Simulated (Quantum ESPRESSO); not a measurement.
TiAu under changes of volume

One of the cells (17.228 Å³/atom); the others are scaled copies at fixed shape and fractional positions:

```xyz
2
Lattice="3.2540 0.0000 0.0000 0.0000 3.2540 0.0000 0.0000 0.0000 3.2540" Properties=species:S:1:pos:R:3 pbc="T T T"
Au    0.0000    0.0000    0.0000
Ti    1.6270    1.6270    1.6270
```

Measurements of this composition are mostly on another form, of space group No. 51.

| Property | Result |
| --- | --- |
| Program | Quantum ESPRESSO 7.5 |
| Functional | PBE |
| Potentials or basis | SSSP 1.3 efficiency PBE |
| Cutoff | 816 eV |
| Density cutoff | 5987 eV |
| k mesh | 8 × 8 × 8 |
| Occupations | fermi-dirac, width 0.05 eV |
| Spin | no spin polarisation |

```tsv
volume (Å³/atom)	energy over the lowest point (meV/atom)	pressure (GPa)
16.194	36.76	11.3
16.538	16.91	7.4
16.883	?	?
17.228	0.00	0.8
17.572	1.32	-1.9
17.917	8.22	-4.4
18.261	20.11	-6.6
```

Problem. What does the run at 16.883 Å³/atom give?

Solution. Energy over the lowest point 4.95 meV/atom; pressure 3.9 GPa.

Worked out: A Birch-Murnaghan fit of order 3 (a polynomial in V^(-2/3)) to the other rows has its minimum at 17.32 Å³/atom with B0 = V·E''(V) = 142 GPa and B' = 4.8. It gives 4.93 meV/atom at 16.883 Å³/atom, against the run's 4.95, and -dE/dV = 3.9 GPa, against 3.9.

Energies are extrapolated to zero smearing.

Cost: 7 timed runs behind this (PBE single point; inputs of 2 atoms) took 27 to 31 s of wall time each (median 29 s), on one thread of Arm Neoverse V2. Launch command: `OMP_NUM_THREADS=1 pw.x -in pw.in > pw.out`. The hosts were shared with other jobs.
